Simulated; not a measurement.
RbMg:

```
Rb Mg
1.0
     4.92640    0.00000    0.00000
     0.00000    2.10058   15.54373
     0.00000   -2.10058   15.54373
Rb Mg
3 3
Cartesian
  2.4632 0.0000 2.9015
  0.0000 0.0000 22.4507
  0.0000 0.0000 29.8939
  2.4632 0.0000 25.6435
  2.4632 0.0000 12.3394
  0.0000 0.0000 10.3958
```

The cell comes from a database or a generator and needn't be the stable form of this composition.

* Program: an electronic-structure code
* Task: single point
* Functional: PBE
* Potentials or basis: built-in PAW
* Cutoff: 420 eV (not typed: the program's choice for these potentials)
* k mesh: 6 × 7 × 7
* Occupations: fermi-dirac, width 0.05 eV
* Spin: no spin polarisation

On this cell: pressure 0.0 GPa; largest force 0.121 eV/Å; band gap on the k mesh none (metal or under the smearing width).

The same run follows on a disturbed copy (atoms moved at random, drawn with an rms of 0.05 Å):

```xyz
6
Lattice="4.9264 0.0000 0.0000 0.0000 2.1006 15.5437 0.0000 -2.1006 15.5437" Properties=species:S:1:pos:R:3 pbc="T T T"
Rb    2.4597    0.0425    2.9011
Rb   -0.0377   -0.0013   22.5137
Rb   -0.0005   -0.0242   29.9148
Mg    2.4378   -0.0173   25.6969
Mg    2.4746    0.0203   12.3283
Mg   -0.0408    0.0012   10.4093
```

Q: What does the disturbed cell give?

A: The energy (extrapolated to zero smearing) moves by +0.8 meV/atom; pressure 0.1 GPa; largest force 0.132 eV/Å; band gap on the k mesh none (metal or under the smearing width).

Forces in eV/Å, atoms in the order of the input:
```
Rb  -0.002  0.001  0.027
Rb   0.005  0.003 -0.019
Rb   0.007  0.022  0.003
Mg  -0.024  0.055 -0.117
Mg  -0.064 -0.065  0.008
Mg   0.077 -0.016  0.097
```

Stress tensor (GPa, compression positive):
```
-0.14  0.00 -0.04
 0.00  0.24 -0.02
-0.04 -0.02  0.16
```

Run times: of two timed runs behind this (PBE single point; inputs of 6 atoms), the shorter took 20 s of wall time and the longer 47 s, on 2 threads of Intel Xeon Platinum 8488C (Sapphire Rapids). Launch command: `dft run input.yaml --threads 2 --pin off --max-ram 5120MiB --backend cpu --events-out ev --progress --plain --runs-dir out`. The hosts were shared, and the program was a development build.
